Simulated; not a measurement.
SrBrF (P4/nmm) from a database of computed structures, relaxed with r2SCAN: it is tetragonal, P4/nmm (No. 129); a = 4.218 Å, c = 7.407 Å in the conventional setting, 21.96 Å³ an atom. Around Sr lie 4 F at 2.51 Å and 5 Br at 3.23–3.45 Å; around Br lie 5 Sr at 3.23–3.45 Å and 4 F at 3.34 Å; around F lie 4 Sr at 2.51 Å and 4 Br at 3.34 Å. The primitive cell holds 6 atoms in 131.76 Å³. Calculated for a static, non-magnetic cell.

Computed values: PBE gives a gap of 5.17 eV and PBE0 (25 % exact exchange) 7.17 eV; one over PBE's mean ε∞ is 0.311. HSE06 (4×4×2) gives a least gap of 6.47 eV, direct. PBEsol's static dielectric constant, on its own cell and averaged over directions, is 9.2.

Taking the gap as linear in the share of unscreened exchange, estimate the gap of the hybrid whose share is 1/ε∞.
The slope is (7.17 − 5.17)/0.25 = 8.00 eV per unit share, so E_g ≈ 5.17 + 8.00 × 0.311 = 7.66 eV. The run with that share gives 7.67 eV (4×4×2 mesh), +0.01 eV from the straight line.

At what wavelength does absorption set in by HSE06, excitons left aside?
λ = 1239.84 eV nm/E: 192 nm for the least gap. That lies in the ultraviolet, so by this gap the crystal is transparent to visible light.

As a gate dielectric 3 nm thick, what equivalent oxide thickness and capacitance would it have, with 3.9 for amorphous SiO₂?
EOT = t × 3.9/κ = 3 × 3.9/9.2 = 1.27 nm; C/A = ε₀κ/t = 8.854 × 9.2/3 = 27.2 fF/µm². This takes the ideal crystal's mean κ, without interface layers; the tensor is anisotropic (8.8, 8.8, 10.1), so an oriented film differs.

The runs are scalar-relativistic, without spin-orbit coupling.

The meshes of the hybrids are coarse, so their gaps aren't converged to the digits shown.

Time and hardware: 10 timed runs behind this needed 2.7 to 54 s of wall time each (median 32 s), on 4 threads of Intel Xeon Platinum 8259CL (Skylake/Cascade Lake). Of these: PBE band structure (6 atoms), 4.2 s; PBE relaxation (6 atoms), 16 s; PBEsol relaxation (6 atoms), 19 s; r2SCAN relaxation (6 atoms), 36 s; HSE06 single point (6 atoms), 37 s; PBEsol phonon run, 54 s. This isn't a like-for-like benchmark. The hosts were shared, and the program was a development build.
